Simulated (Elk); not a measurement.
Runs of Elk 11.2.3 (patched build) on TlI. Symmetry: Pm-3m, No. 221, cubic system. The conventional cell has a = 4.198 Å, b = 4.198 Å, c = 4.198 Å, α = 90.00°, β = 90.00°, γ = 90.00°. Tl (site symmetry m-3m) has 8 I at 3.64 Å as nearest neighbours. I (site symmetry m-3m) is surrounded by 8 Tl at 3.64 Å. 

| task | level | potentials or basis | band path | tasks | muffin-tin radii | gmaxvr | lmaxapw | rgkmax | gap on the mesh (eV) | V0 of scaled cells (Å³/atom) | B0 (GPa) |
| --- | --- | --- | --- | --- | --- | --- | --- | --- | --- | --- | --- |
| band structure | LDA | APW+lo | G-X-M-G-R-X | [0, 21] | Tl 2.8, I 2.6 bohr | 14 | 9 | 8 | (a) | - | - |
| equation of state | PBEsol | APW+lo converged | - | - | Tl 2.8, I 2.6 bohr | 20 | 10 | 10 | - | 35.42 | 23 |
| equation of state | PBEsol | APW+lo converged | - | - | I 2.6, Tl 2.8 bohr | 20 | 10 | 10 | - | 35.42 | 23 |
| band structure | PBEsol | APW+lo | G-X-M-G-R-X | [0, 21] | Tl 2.8, I 2.6 bohr | 14 | 9 | 8 | 1.51 | - | - |
| single point | PBEsol | APW+lo converged | - | [0, 33, 43, 53] | Tl 2.8, I 2.6 bohr | 20 | 10 | 10 | 1.52 | - | - |

Alike in all rows: no spin polarisation; cell as given; k mesh 6 × 6 × 6; smearing fermi-dirac 0.05 eV.

**Question.** Estimate the missing entries.

**Answer.** (a) 1.47.

Caveats: spin-orbit coupling is left out, which as a rule narrows the gap of such compounds by several tenths of an eV (some runs).

A k mesh can miss the band edges, and the runs leave out spin-orbit coupling on I, Tl.

Not every run made on this cell is shown here.

Wall times with 2 atoms in the input: LDA band structure, 13 s on 2 threads; PBEsol band structure, 13 s on 2 threads; PBEsol single point (2 runs), 44 s to 4 min each on 4 threads; PBEsol equation of state, 4.1 min on 2 threads. They ran on Arm Neoverse V2 or Intel Xeon Platinum 8259CL (Skylake/Cascade Lake). Launch command of the longest: `OMP_NUM_THREADS=2 elk`. Each time covers all that its run computed. The hosts were shared with other jobs, which can slow a run.
